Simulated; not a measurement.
Runs of the program on PdRh. The structure is trigonal, space group R-3m (No. 166). Conventional cell: a = 2.758 Å, b = 2.758 Å, c = 13.486 Å, α = 90.00°, β = 90.00°, γ = 120.00°. Pd (site symmetry -3m) has 6 Rh at 2.75 Å and 6 Pd at 2.76 Å as nearest neighbours. Rh (site symmetry -3m) has 6 Pd at 2.75 Å and 6 Rh at 2.76 Å as nearest neighbours. The cell comes from a database or a generator and needn't be the stable form of this composition.

```csv
task,potentials or basis,spin,cell,k mesh,pressure (GPa)
single point,"all-electron LAPW, scalar-relativistic",off,strain_xy = 0,11 × 11 × 11,-11.7
band structure,"all-electron LAPW, relativistic spinors","SOC, no magnetisation",as given,8 × 8 × 8,-11.5
band structure,"all-electron LAPW, scalar-relativistic",off,as given,8 × 8 × 8,-11.7
band structure,"all-electron LAPW, non-relativistic",off,as given,11 × 11 × 11,(a)
band structure,"all-electron LAPW, scalar-relativistic",off,as given,11 × 11 × 11,-11.7
```

Alike in all rows: level PBEsol; cutoff (eV) 265; smearing fermi-dirac 0.05 eV; basis error allowed 0.001 eV/atom.

Question: Estimate the missing entries.

Answer: (a) -2.5.

Caveats: the k mesh is thin for a metal, which can move the energy by tens of meV per atom (some runs); relativity is left out, which matters for the heavier elements (some runs).

Wall times with 2 atoms in the input: PBEsol single point, 2.4 min; PBEsol band structure (3 runs), 77 s to 2.6 min each; PBEsol band structure with spin-orbit coupling, 9.4 min. They ran on one thread of Intel Xeon at 2.5 GHz (Skylake/Cascade Lake). Each time covers all that its run computed. The hosts were shared with other jobs. The program was a development build.
